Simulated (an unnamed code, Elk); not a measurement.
Cl L2,3-edge absorption of AgCl

```xyz
2
Lattice="0.0000 2.7731 2.7731 2.7731 0.0000 2.7731 2.7731 2.7731 0.0000" Properties=species:S:1:pos:R:3 pbc="T T T"
Ag    2.7731    2.7731    2.7731
Cl    0.0000    0.0000    0.0000
```

Atoms are numbered in the order listed.

Conventional cell: a = 5.546 Å, b = 5.546 Å, c = 5.546 Å, α = 90.00°, β = 90.00°, γ = 90.00°. Ag (atom 1) is surrounded by 6 Cl at 2.77 Å. Around Cl (atom 2) lie 6 Ag at 2.77 Å.

The cell is COD entry 9011666, as deposited and not checked against the literature; nothing was relaxed.

Level of theory: DFT, PBE, all-electron APW+lo, Dirac cores, scalar-relativistic bands with second-variational spin-orbit coupling (Elk 11.2.3 with local patches).

Settings: a Γ-centred 9×9×9 k mesh, Fermi–Dirac smearing of 0.272 eV, R·Kmax = 8 on the mean sphere radius, lmax = 10, no spin polarisation; Elk's stock basis has no local orbital for empty d or f shells, so empty levels can lie too high; the unnamed code's LAPW agrees with Elk's plain run of this crystal within 0.15 eV in the gap (where the two part, Elk's levels and gaps are left out); second-variational spin–orbit splittings of p shells run somewhat low.

The Cl 2p shell is put among the bands by a local orbital, and Im ε is summed over dipole transitions between independent particles: no core hole and no many-body shifts, Lorentzian width 0.27 eV, then smoothed by a Gaussian of σ = 0.45 eV. The mean is that of the xx, yy and zz components. Energies count from the threshold (the core level to the lowest empty state), 185 eV on the Kohn–Sham scale; measured edges lie higher. Transitions from the deeper spin–orbit partner start 1.7 eV higher, and overlap the range shown. Heights depend on the basis. Peak positions grow less certain, by 1 to 2 eV, past some 12 eV over an onset, and fine ripples come from the finite k mesh.

**Question.** Where do the distinct peaks (prominence of 5 units or more within the range shown) of the orientation-averaged spectrum lie (height, with the largest as 100)?

**Answer.** 7.4 eV (56), 15.7 eV (100).

**Question.** Tabulate the spectrum, scaled to 100 at the maximum of the mean.

**Answer.** 
```tsv
E − threshold (eV)	mean
-1.5	2
-0.8	2
0.0	3
0.7	6
1.4	11
2.1	18
2.9	27
3.6	29
4.3	28
5.0	30
5.7	33
6.5	40
7.2	55
7.9	52
8.6	45
9.4	41
10.1	36
10.8	36
11.5	40
12.2	46
13.0	56
13.7	69
14.4	77
15.1	92
15.9	99
16.6	85
17.3	85
```

Wall times with 2 atoms in the input: unnamed code, 11 s, on one thread of Arm Neoverse N1 or Arm Neoverse V2 (where recorded). The times give a sense of scale. Some hosts were shared, so the times are rough. The unnamed code was a development build.
